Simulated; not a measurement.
## CsAu: the effect of functional

CsAu:

```
CELL_PARAMETERS angstrom
4.28620 0.00000 0.00000
0.00000 4.28620 0.00000
0.00000 0.00000 4.28620
ATOMIC_POSITIONS crystal
Au 0.00000 0.00000 0.00000
Cs 0.50000 0.50000 0.50000
```

The cell isn't the ideal one: volume scaled by 1.02.

Alike in all runs:

| Property | Result |
| --- | --- |
| Program | unnamed code |
| Task | single point |
| Potentials or basis | all-electron LAPW, scalar-relativistic |
| Cutoff | 121 eV (chosen from the basis error) |
| Basis error allowed | 0.001 eV/atom |
| k mesh | 6 × 6 × 6 |
| Occupations | fermi-dirac, width 0.05 eV |
| Spin | no spin polarisation |

Problem. One run gave: gap on the mesh 0.92 eV; pressure -2.3 GPa. Which functional did it use?
A. PBEsol
B. LDA
C. r2SCAN

Solution. B.

```csv
functional,gap on the mesh (eV),pressure (GPa)
LDA,0.92,-2.3
PBEsol,0.92,-1.0
r2SCAN,1.33,-0.1
```

Caveats: spin-orbit coupling is left out, which moves the levels of the heavy elements.

A k mesh can miss the band edges.

Runs at the PBE level aren't shown here.

Wall time of the runs with 2 atoms in the input: LDA single point, 4.1 s; PBEsol single point, 4.9 s; r2SCAN single point, 6.9 s. They ran on one thread of Intel Xeon 6975P-C (Granite Rapids). Each time covers all that its run computed. The hosts were shared, and the program was a development build.
